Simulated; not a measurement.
Take a crystal in which Tl has been replaced by In on all its sites, with the cell rescaled by a rough guess (in some cases also distorted within its space group) and nothing relaxed:

```xyz
4
Lattice="0.0000 3.8307 3.8307 3.8307 0.0000 3.8307 3.8307 3.8307 0.0000" Properties=species:S:1:pos:R:3 pbc="T T T"
Na    3.8307    3.8307    3.8307
Na    5.7461    5.7461    5.7461
In    0.0000    0.0000    0.0000
In    1.9154    1.9154    1.9154
```

Theory: DFT PBE, scalar-relativistic, plane waves, PAW.

Settings: cutoff 420 eV, Γ-centred mesh 10×10×10 on the computed 4-atom cell, Gaussian smearing of 0.10 eV; no spin polarisation.

(1) What pressure does the cell carry?

(2) Is it a metal on this mesh?

(3) What is its energy against the elements in their standard states?

Answers

(1) The pressure is -1.5 GPa (positive in compression), so the cell would contract.

(2) Yes, a band crosses the Fermi level.

(3) -0.147 eV/atom at this unrelaxed geometry, with the elements in the same functional.

Cost: 3 timed runs behind this took 2.2 to 31 s of wall time each, on one thread (processor not recorded). For example: PBE single point, 5.9 s. The program was a development build.
